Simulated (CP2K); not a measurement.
## SiNi3 under changes of volume

One of the cells (11.109 Å³/atom); the others are scaled copies at fixed shape and fractional positions:

```
CELL_PARAMETERS angstrom
3.54200 0.00000 0.00000
0.00000 3.54200 0.00000
0.00000 0.00000 3.54200
ATOMIC_POSITIONS crystal
Ni 0.50000 0.50000 0.00000
Ni 0.50000 0.00000 0.50000
Ni 0.00000 0.50000 0.50000
Si 0.00000 0.00000 0.00000
```

| Property | Result |
| --- | --- |
| Program | CP2K 2026.2 |
| Functional | PBE |
| Potentials or basis | GTH_POTENTIALS Ni GTH-PBE-q18; POTENTIAL_UZH Si GTH-PBE-q4; TZVP-MOLOPT-SR-GTH, TZVP-MOLOPT-PBE-GTH basis |
| Density cutoff | 8163 eV |
| k mesh | 8 × 8 × 8 |
| Occupations | fermi-dirac, width 0.05 eV |
| Spin | collinear spin, ferromagnetic start |
| Starting moments | [1.0, 1.0, 1.0, 0.0] μB |

```tsv
volume (Å³/atom)	energy over the lowest point (meV/atom)	pressure (GPa)
10.443	7.97	7.8
10.665	0.74	2.8
10.887	0.00	-1.6
11.109	5.03	-5.5
11.331	?	?
11.554	29.87	-12.1
11.776	48.59	-14.8
```

Problem. What does the run at 11.331 Å³/atom give?

Solution. Energy over the lowest point 15.18 meV/atom; pressure -9.0 GPa.

Worked out: A Birch-Murnaghan fit of order 3 (a polynomial in V^(-2/3)) to the other rows has its minimum at 10.80 Å³/atom with B0 = V·E''(V) = 211 GPa and B' = 4.8. It gives 15.14 meV/atom at 11.331 Å³/atom, against the run's 15.18, and -dE/dV = -9.0 GPa, against -9.0.

Energies are extrapolated to zero smearing.

Caveats: the basis of atomic orbitals isn't converged, which shifts pressures, moduli and gaps.

Time and hardware: 7 timed runs behind this (PBE single point; inputs of 4 atoms) took 78 s to 2.6 min of wall time each (median 2.3 min), on 2 MPI ranks of Intel Xeon Platinum 8488C (Sapphire Rapids). Launch command: `OMP_NUM_THREADS=1 mpirun -n 2 cp2k.psmp -i sini3_eos.inp -o sini3_eos.out`. The hosts were shared with other jobs, which can slow a run.
